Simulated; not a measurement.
Geometry optimisation: input, command and trajectory.

```yaml
crystal:
  lattice:
    - [-3.218370816, 5.5743817707, -5.2431684095]
    - [6.4367416318, 1.0e-10, -5.2431684095]
    - [-3.2183708159, -5.5743817708, -5.2431684095]
  atoms:
    - { symbol: Ga, position: [0.0031160663, 0.168928382, 0.3345172698] }
    - { symbol: Ga, position: [0.6663603798, 0.3356140746, 0.5005176561] }
    - { symbol: Ga, position: [0.3345172698, 0.0031160663, 0.168928382] }
    - { symbol: Ga, position: [0.1722234616, 0.8337581684, 0.4980456295] }
    - { symbol: Ga, position: [0.8337581684, 0.4980456295, 0.1722234616] }
    - { symbol: Ga, position: [0.5005176561, 0.6663603798, 0.3356140746] }
    - { symbol: Ga, position: [0.168928382, 0.3345172698, 0.0031160663] }
    - { symbol: Ga, position: [0.8291190868, 0.005985406, 0.6511609044] }
    - { symbol: Ga, position: [0.4980456295, 0.1722234616, 0.8337581684] }
    - { symbol: Ga, position: [0.005985406, 0.6511609044, 0.8291190868] }
    - { symbol: Ga, position: [0.6511609044, 0.8291190868, 0.005985406] }
    - { symbol: Ga, position: [0.3356140746, 0.5005176561, 0.6663603798] }
    - { symbol: Ga, position: [0.0054063447, 0.8332235395, 0.1779086846] }
    - { symbol: Ga, position: [0.6665857438, 0.0019304213, 0.3322371599] }
    - { symbol: Ga, position: [0.3322371599, 0.6665857438, 0.0019304213] }
    - { symbol: Ga, position: [0.1686600067, 0.4995475244, 0.3350175976] }
    - { symbol: Ga, position: [0.8332235395, 0.1779086846, 0.0054063447] }
    - { symbol: Ga, position: [0.4995475244, 0.3350175976, 0.1686600067] }
    - { symbol: Ga, position: [0.1779086846, 0.0054063447, 0.8332235395] }
    - { symbol: Ga, position: [0.8340134347, 0.6666561608, 0.5008550811] }
    - { symbol: Ga, position: [0.5008550811, 0.8340134347, 0.6666561608] }
    - { symbol: Ga, position: [0.0019304213, 0.3322371599, 0.6665857438] }
    - { symbol: Ga, position: [0.6666561608, 0.5008550811, 0.8340134347] }
    - { symbol: Ga, position: [0.3350175976, 0.1686600067, 0.4995475244] }
    - { symbol: "N", position: [0.8756257987, 0.0438928066, 0.212135034] }
    - { symbol: "N", position: [0.5423465844, 0.2093000553, 0.3751166204] }
    - { symbol: "N", position: [0.212135034, 0.8756257987, 0.0438928066] }
    - { symbol: "N", position: [0.0435768472, 0.706223573, 0.3792145755] }
    - { symbol: "N", position: [0.706223573, 0.3792145755, 0.0435768472] }
    - { symbol: "N", position: [0.3751166204, 0.5423465844, 0.2093000553] }
    - { symbol: "N", position: [0.0438928066, 0.212135034, 0.8756257987] }
    - { symbol: "N", position: [0.7067261442, 0.8736348436, 0.5385181539] }
    - { symbol: "N", position: [0.3792145755, 0.0435768472, 0.706223573] }
    - { symbol: "N", position: [0.8736348436, 0.5385181539, 0.7067261442] }
    - { symbol: "N", position: [0.5385181539, 0.7067261442, 0.8736348436] }
    - { symbol: "N", position: [0.2093000553, 0.3751166204, 0.5423465844] }
    - { symbol: "N", position: [0.2094760802, 0.0428488935, 0.3755595278] }
    - { symbol: "N", position: [0.8753598376, 0.2124630112, 0.539252851] }
    - { symbol: "N", position: [0.539252851, 0.8753598376, 0.2124630112] }
    - { symbol: "N", position: [0.3766420286, 0.7079863805, 0.5423512689] }
    - { symbol: "N", position: [0.0428488935, 0.3755595278, 0.2094760802] }
    - { symbol: "N", position: [0.7079863805, 0.5423512689, 0.3766420286] }
    - { symbol: "N", position: [0.3755595278, 0.2094760802, 0.0428488935] }
    - { symbol: "N", position: [0.0462004445, 0.8737223469, 0.701814654] }
    - { symbol: "N", position: [0.701814654, 0.0462004445, 0.8737223469] }
    - { symbol: "N", position: [0.2124630112, 0.539252851, 0.8753598376] }
    - { symbol: "N", position: [0.8737223469, 0.701814654, 0.0462004445] }
    - { symbol: "N", position: [0.5423512689, 0.3766420286, 0.7079863805] }
    - { symbol: Cu, position: [0.9130678987, 0.9130678987, 0.9130678987], spin: 2.0 }
  host:
    lattice:
      - [3.2183708159, 0.0, 0.0]
      - [-1.609185408, 2.7871908854, 0.0]
      - [0.0, 0.0, 5.2431684095]
    atoms:
      - { symbol: Ga, position: [0.6666666667, 0.3333333333, 0.4991348631] }
      - { symbol: Ga, position: [0.3333333333, 0.6666666667, 0.9991348631] }
      - { symbol: "N", position: [0.6666666667, 0.3333333333, 0.8758651369] }
      - { symbol: "N", position: [0.3333333333, 0.6666666667, 0.3758651369] }
total_charge: 1
basis:
  ecutwfc: 420
  xc_grid: 2
kpoints:
  mp_grid: { grid: [2, 2, 2], shift: [0.5, 0.5, 0.5] }
hamiltonian:
  xc: pbe
scf:
  occupations: { method: gaussian, width: 0.01 }
output:
  forces: true
  stress: false
  eigenvalues: true
  populations: true
  charged_corrections:
    defect_position: [0.94444444, 0.94444444, 0.94444444]
    epsilon: [[10.4928, 0.0, 0.0], [0.0, 10.4928, 0.0], [0.0, 0.0, 11.6882]]
magnetization:
  spin_polarized: true
relax:
  adjacent_minimum: "off"
  f_tol: 0.025
  max_steps: 45
```

```bash
dft run input.yaml --threads 4 --pin off --max-ram 6144MiB --backend cpu --events-out ev --progress --plain --runs-dir out
```

These are results of DFT PBE, scalar-relativistic, plane waves, PAW, not measurements.

The cell holds a point defect: Cu interstitial, charge +1.

Of 4 frames 4 are shown, positions in Å and forces in eV/Å; the SCF threshold varies from step to step.

```xyz
49
Lattice="-3.2184 5.5744 -5.2432 6.4367 0.0000 -5.2432 -3.2184 -5.5744 -5.2432" Properties=species:S:1:pos:R:3:forces:R:3 pbc="T T T" step=1 free_energy_over_end_meV_per_atom=0.31
Ga    0.0007   -1.8474   -2.6560    0.0107    0.0248   -0.0630
Ga   -1.5952    0.9245   -7.8778    0.0319   -0.0136    0.0054
Ga   -1.6002    0.9231   -2.6560    0.0161   -0.0217   -0.0630
Ga    3.2095   -1.8163   -7.8859   -0.0250    0.0917   -0.0036
Ga   -0.0318    3.6876   -7.8859   -0.0669   -0.0675   -0.0036
Ga    1.5982    0.9192   -7.8778   -0.0277   -0.0208    0.0054
Ga    1.5995    0.9243   -2.6560   -0.0268   -0.0031   -0.0630
Ga   -4.7256    0.9920   -7.7927    0.0812    0.0365    0.0852
Ga   -3.1777   -1.8714   -7.8859    0.0919   -0.0242   -0.0036
Ga    1.5037   -4.5885   -7.7927   -0.0722    0.0520    0.0852
Ga    3.2219    3.5965   -7.7927   -0.0090   -0.0885    0.0852
Ga   -0.0030   -1.8437   -7.8778   -0.0042    0.0344    0.0054
Ga    4.7733   -0.9616   -5.3299   -0.1213   -0.0714   -0.1168
Ga   -3.2022    1.8638   -5.2471    0.0216   -0.0675   -0.0030
Ga    3.2152    1.8413   -5.2471   -0.0693    0.0150   -0.0030
Ga    1.5944   -0.9273   -5.2601   -0.0229    0.0045   -0.0384
Ga   -1.5539    4.6146   -5.3299    0.1225   -0.0694   -0.1168
Ga    0.0059    1.8445   -5.2601    0.0075   -0.0221   -0.0384
Ga   -3.2194   -3.6530   -5.3299   -0.0012    0.1408   -0.1168
Ga   -0.0050    1.8572  -10.4943   -0.0065   -0.0031    0.0211
Ga    1.6108   -0.9242  -10.4943    0.0005    0.0072    0.0211
Ga   -0.0130   -3.7050   -5.2471    0.0476    0.0525   -0.0030
Ga   -1.6058   -0.9329  -10.4943    0.0059   -0.0040    0.0211
Ga   -1.6003   -0.9172   -5.2601    0.0154    0.0176   -0.0384
N    -3.2183    3.6986   -5.9335   -0.0052    0.1323    0.1608
N    -1.6055    0.9322   -5.9078   -0.0220    0.0229    0.0255
N     4.8122    0.9378   -5.9335    0.1172   -0.0616    0.1608
N     3.1851   -1.8710   -5.9196    0.0469   -0.0130   -0.0208
N     0.0278    3.6938   -5.9196   -0.0122    0.0471   -0.0208
N     1.6101    0.9243   -5.9078    0.0309    0.0076    0.0255
N    -1.5939   -4.6364   -5.9335   -0.1120   -0.0707    0.1608
N     1.6157    0.9377  -11.1096   -0.0011    0.0179   -0.0571
N    -3.2128   -1.8229   -5.9196   -0.0347   -0.0341   -0.0208
N    -1.6199    0.9304  -11.1096   -0.0149   -0.0099   -0.0571
N     0.0042   -1.8681  -11.1096    0.0160   -0.0079   -0.0571
N    -0.0045   -1.8565   -5.9078   -0.0088   -0.0305    0.0255
N    -1.6071   -0.9258   -3.2921   -0.0122   -0.0340    0.0563
N    -3.1852    1.8736   -8.5310   -0.0827   -0.0071    0.0523
N     3.2152    1.8217   -8.5310    0.0352    0.0752    0.0523
N     1.5995   -0.9237   -8.5305    0.0302   -0.0383    0.0004
N     1.6053   -0.9288   -3.2921    0.0355    0.0064    0.0563
N     0.0002    1.8470   -8.5305    0.0180    0.0453    0.0004
N     0.0018    1.8547   -3.2921   -0.0233    0.0276    0.0563
N     3.2165   -3.6546   -8.5030    0.0055   -0.2599   -0.1380
N    -4.7733   -0.9583   -8.5030   -0.2278    0.1252   -0.1380
N    -0.0300   -3.6952   -8.5310    0.0475   -0.0681    0.0523
N     1.5567    4.6129   -8.5030    0.2224    0.1347   -0.1380
N    -1.5997   -0.9233   -8.5305   -0.0482   -0.0070    0.0004
Cu    0.0000    0.0000  -14.3621    0.0000    0.0000    0.1013
49
Lattice="-3.2184 5.5744 -5.2432 6.4367 0.0000 -5.2432 -3.2184 -5.5744 -5.2432" Properties=species:S:1:pos:R:3:forces:R:3 pbc="T T T" step=2 free_energy_over_end_meV_per_atom=0.04
Ga    0.0029   -1.8447   -2.6516    0.0024   -0.0174   -0.0439
Ga   -1.5933    0.9266   -7.8757    0.0003   -0.0002    0.0022
Ga   -1.5990    0.9198   -2.6516   -0.0163    0.0067   -0.0439
Ga    3.2073   -1.8211   -7.8913   -0.0157    0.0292   -0.0014
Ga   -0.0265    3.6882   -7.8913   -0.0174   -0.0282   -0.0014
Ga    1.5991    0.9165   -7.8757   -0.0003   -0.0002    0.0022
Ga    1.5960    0.9249   -2.6516    0.0139    0.0108   -0.0439
Ga   -4.7256    0.9923   -7.7916    0.0295    0.0131    0.0184
Ga   -3.1808   -1.8671   -7.8913    0.0331   -0.0010   -0.0014
Ga    1.5034   -4.5886   -7.7916   -0.0261    0.0190    0.0184
Ga    3.2221    3.5963   -7.7916   -0.0034   -0.0321    0.0184
Ga   -0.0058   -1.8431   -7.8757    0.0000    0.0003    0.0022
Ga    4.7664   -0.9664   -5.3374   -0.0322   -0.0189   -0.0265
Ga   -3.2017    1.8640   -5.2428    0.0158   -0.0259   -0.0053
Ga    3.2151    1.8408   -5.2428   -0.0303   -0.0008   -0.0053
Ga    1.5932   -0.9297   -5.2597   -0.0185    0.0131   -0.0244
Ga   -1.5462    4.6111   -5.3374    0.0325   -0.0185   -0.0265
Ga    0.0085    1.8445   -5.2597   -0.0021   -0.0226   -0.0244
Ga   -3.2202   -3.6446   -5.3374   -0.0003    0.0374   -0.0265
Ga   -0.0070    1.8547  -10.4938    0.0023   -0.0025    0.0082
Ga    1.6097   -0.9213  -10.4938   -0.0033   -0.0007    0.0082
Ga   -0.0134   -3.7047   -5.2428    0.0145    0.0266   -0.0053
Ga   -1.6028   -0.9334  -10.4938    0.0010    0.0032    0.0082
Ga   -1.6017   -0.9149   -5.2597    0.0206    0.0095   -0.0244
N    -3.2176    3.7023   -5.9258   -0.0015    0.0612    0.0550
N    -1.6052    0.9351   -5.9052   -0.0039    0.0044    0.0139
N     4.8151    0.9354   -5.9258    0.0538   -0.0293    0.0550
N     3.1805   -1.8765   -5.9256    0.0385    0.0062    0.0122
N     0.0348    3.6926   -5.9256   -0.0247    0.0303    0.0122
N     1.6125    0.9226   -5.9052    0.0058    0.0012    0.0139
N    -1.5975   -4.6377   -5.9258   -0.0523   -0.0319    0.0550
N     1.6158    0.9401  -11.1099   -0.0082    0.0003   -0.0279
N    -3.2153   -1.8161   -5.9256   -0.0139   -0.0365    0.0122
N    -1.6221    0.9293  -11.1099    0.0039   -0.0073   -0.0279
N     0.0063   -1.8694  -11.1099    0.0043    0.0070   -0.0279
N    -0.0072   -1.8577   -5.9052   -0.0018   -0.0056    0.0139
N    -1.6075   -0.9289   -3.2897   -0.0081   -0.0034    0.0336
N    -3.1864    1.8756   -8.5256   -0.0273   -0.0066    0.0172
N     3.2175    1.8217   -8.5256    0.0079    0.0270    0.0172
N     1.5981   -0.9263   -8.5304    0.0190   -0.0089   -0.0051
N     1.6082   -0.9277   -3.2897    0.0071   -0.0053    0.0336
N     0.0032    1.8472   -8.5304   -0.0018    0.0209   -0.0051
N    -0.0007    1.8566   -3.2897    0.0011    0.0088    0.0336
N     3.2163   -3.6616   -8.5123    0.0000   -0.0873   -0.0447
N    -4.7792   -0.9546   -8.5123   -0.0756    0.0437   -0.0447
N    -0.0311   -3.6973   -8.5256    0.0194   -0.0204    0.0172
N     1.5629    4.6162   -8.5123    0.0756    0.0436   -0.0447
N    -1.6013   -0.9208   -8.5304   -0.0172   -0.0120   -0.0051
Cu    0.0000    0.0000  -14.3698    0.0000    0.0000    0.0560
49
Lattice="-3.2184 5.5744 -5.2432 6.4367 0.0000 -5.2432 -3.2184 -5.5744 -5.2432" Properties=species:S:1:pos:R:3:forces:R:3 pbc="T T T" step=3 free_energy_over_end_meV_per_atom=0.00
Ga    0.0031   -1.8458   -2.6520    0.0014    0.0039   -0.0074
Ga   -1.5933    0.9266   -7.8753    0.0011    0.0020   -0.0040
Ga   -1.6001    0.9202   -2.6520    0.0027   -0.0032   -0.0074
Ga    3.2061   -1.8228   -7.8919    0.0014    0.0032   -0.0023
Ga   -0.0245    3.6879   -7.8919   -0.0035   -0.0004   -0.0023
Ga    1.5991    0.9165   -7.8753    0.0012   -0.0019   -0.0040
Ga    1.5970    0.9256   -2.6520   -0.0041   -0.0007   -0.0074
Ga   -4.7249    0.9924   -7.7915   -0.0042   -0.0026   -0.0043
Ga   -3.1816   -1.8652   -7.8919    0.0021   -0.0028   -0.0023
Ga    1.5030   -4.5881   -7.7915    0.0044   -0.0024   -0.0043
Ga    3.2219    3.5957   -7.7915   -0.0001    0.0050   -0.0043
Ga   -0.0058   -1.8432   -7.8753   -0.0022   -0.0001   -0.0040
Ga    4.7649   -0.9675   -5.3386    0.0031    0.0018   -0.0063
Ga   -3.2014    1.8642   -5.2430    0.0008    0.0027   -0.0047
Ga    3.2151    1.8404   -5.2430    0.0019   -0.0020   -0.0047
Ga    1.5926   -0.9294   -5.2596    0.0018   -0.0006   -0.0028
Ga   -1.5446    4.6103   -5.3386   -0.0031    0.0018   -0.0063
Ga    0.0086    1.8439   -5.2596   -0.0004    0.0019   -0.0028
Ga   -3.2204   -3.6428   -5.3386    0.0000   -0.0036   -0.0063
Ga   -0.0070    1.8541  -10.4937    0.0004    0.0035   -0.0007
Ga    1.6092   -0.9210  -10.4937    0.0028   -0.0021   -0.0007
Ga   -0.0137   -3.7046   -5.2430   -0.0027   -0.0006   -0.0047
Ga   -1.6022   -0.9331  -10.4937   -0.0033   -0.0014   -0.0007
Ga   -1.6012   -0.9145   -5.2596   -0.0015   -0.0013   -0.0028
N    -3.2175    3.7056   -5.9232    0.0007   -0.0032    0.0090
N    -1.6053    0.9354   -5.9044    0.0009   -0.0002    0.0036
N     4.8179    0.9336   -5.9232   -0.0031    0.0010    0.0090
N     3.1807   -1.8772   -5.9255    0.0049    0.0008    0.0020
N     0.0353    3.6932   -5.9255   -0.0031    0.0039    0.0020
N     1.6127    0.9225   -5.9044   -0.0006   -0.0007    0.0036
N    -1.6004   -4.6392   -5.9232    0.0024    0.0022    0.0090
N     1.6156    0.9403  -11.1112   -0.0011   -0.0008   -0.0010
N    -3.2161   -1.8160   -5.9255   -0.0018   -0.0046    0.0020
N    -1.6222    0.9290  -11.1112    0.0013   -0.0006   -0.0010
N     0.0065   -1.8694  -11.1112   -0.0001    0.0014   -0.0010
N    -0.0075   -1.8579   -5.9044   -0.0003    0.0008    0.0036
N    -1.6085   -0.9295   -3.2877    0.0009    0.0015    0.0023
N    -3.1871    1.8748   -8.5253   -0.0003    0.0026    0.0085
N     3.2172    1.8227   -8.5253    0.0024   -0.0010    0.0085
N     1.5985   -0.9267   -8.5306    0.0001    0.0006    0.0010
N     1.6092   -0.9282   -3.2877   -0.0018    0.0000    0.0023
N     0.0032    1.8477   -8.5306   -0.0006   -0.0002    0.0010
N    -0.0008    1.8577   -3.2877    0.0009   -0.0015    0.0023
N     3.2162   -3.6649   -8.5148   -0.0006   -0.0016   -0.0050
N    -4.7820   -0.9529   -8.5148   -0.0010    0.0014   -0.0050
N    -0.0301   -3.6975   -8.5253   -0.0021   -0.0016    0.0085
N     1.5658    4.6178   -8.5148    0.0017    0.0002   -0.0050
N    -1.6018   -0.9210   -8.5306    0.0005   -0.0004    0.0010
Cu    0.0000    0.0000  -14.3701    0.0000    0.0000    0.0358
49
Lattice="-3.2184 5.5744 -5.2432 6.4367 0.0000 -5.2432 -3.2184 -5.5744 -5.2432" Properties=species:S:1:pos:R:3:forces:R:3 pbc="T T T" step=4 free_energy_over_end_meV_per_atom=0.00
Ga    0.0032   -1.8455   -2.6522    0.0009    0.0023   -0.0041
Ga   -1.5932    0.9266   -7.8755    0.0008    0.0012   -0.0027
Ga   -1.5998    0.9200   -2.6522    0.0015   -0.0019   -0.0041
Ga    3.2062   -1.8224   -7.8919    0.0010    0.0012   -0.0010
Ga   -0.0249    3.6879   -7.8919   -0.0016    0.0003   -0.0010
Ga    1.5991    0.9164   -7.8755    0.0006   -0.0013   -0.0027
Ga    1.5967    0.9255   -2.6522   -0.0024   -0.0004   -0.0041
Ga   -4.7243    0.9928   -7.7915    0.0010    0.0006    0.0006
Ga   -3.1813   -1.8655   -7.8919    0.0006   -0.0015   -0.0010
Ga    1.5024   -4.5877   -7.7915   -0.0010    0.0006    0.0006
Ga    3.2219    3.5949   -7.7915    0.0000   -0.0011    0.0006
Ga   -0.0059   -1.8431   -7.8755   -0.0014    0.0001   -0.0027
Ga    4.7657   -0.9671   -5.3386    0.0035    0.0021   -0.0007
Ga   -3.2012    1.8642   -5.2431    0.0003    0.0022   -0.0037
Ga    3.2151    1.8402   -5.2431    0.0017   -0.0013   -0.0037
Ga    1.5928   -0.9294   -5.2600    0.0017   -0.0005   -0.0019
Ga   -1.5453    4.6108   -5.3386   -0.0036    0.0020   -0.0007
Ga    0.0085    1.8441   -5.2600   -0.0004    0.0018   -0.0019
Ga   -3.2204   -3.6437   -5.3386    0.0001   -0.0041   -0.0007
Ga   -0.0069    1.8544  -10.4939    0.0004    0.0022   -0.0010
Ga    1.6094   -0.9212  -10.4939    0.0017   -0.0015   -0.0010
Ga   -0.0138   -3.7045   -5.2431   -0.0020   -0.0008   -0.0037
Ga   -1.6025   -0.9331  -10.4939   -0.0021   -0.0007   -0.0010
Ga   -1.6013   -0.9147   -5.2600   -0.0013   -0.0013   -0.0019
N    -3.2174    3.7056   -5.9232    0.0004   -0.0021    0.0058
N    -1.6052    0.9353   -5.9046    0.0002    0.0000    0.0023
N     4.8179    0.9335   -5.9232   -0.0020    0.0007    0.0058
N     3.1812   -1.8769   -5.9255    0.0031    0.0007    0.0009
N     0.0348    3.6935   -5.9255   -0.0022    0.0023    0.0009
N     1.6126    0.9225   -5.9046   -0.0001   -0.0002    0.0023
N    -1.6005   -4.6392   -5.9232    0.0016    0.0014    0.0058
N     1.6157    0.9403  -11.1113   -0.0005   -0.0003   -0.0014
N    -3.2161   -1.8166   -5.9255   -0.0009   -0.0030    0.0009
N    -1.6222    0.9292  -11.1113    0.0005   -0.0003   -0.0014
N     0.0064   -1.8694  -11.1113    0.0000    0.0006   -0.0014
N    -0.0074   -1.8578   -5.9046   -0.0001    0.0002    0.0023
N    -1.6084   -0.9295   -3.2880    0.0007    0.0011    0.0020
N    -3.1868    1.8752   -8.5252   -0.0009    0.0014    0.0053
N     3.2173    1.8223   -8.5252    0.0017    0.0000    0.0053
N     1.5985   -0.9267   -8.5308   -0.0001    0.0004    0.0007
N     1.6091   -0.9282   -3.2880   -0.0013    0.0001    0.0020
N     0.0033    1.8477   -8.5308   -0.0003   -0.0002    0.0007
N    -0.0008    1.8576   -3.2880    0.0005   -0.0012    0.0020
N     3.2162   -3.6642   -8.5153   -0.0005    0.0003   -0.0054
N    -4.7814   -0.9532   -8.5153    0.0005    0.0003   -0.0054
N    -0.0305   -3.6974   -8.5252   -0.0008   -0.0015    0.0053
N     1.5652    4.6174   -8.5153    0.0000   -0.0006   -0.0054
N    -1.6018   -0.9210   -8.5308    0.0003   -0.0001    0.0007
Cu    0.0000    0.0000  -14.3635    0.0000    0.0000    0.0137
```

It took 44 s on 4 threads of AMD EPYC 9R45 96-Core Processor (Zen 5), with other jobs on the host, peak memory 3.2 GiB.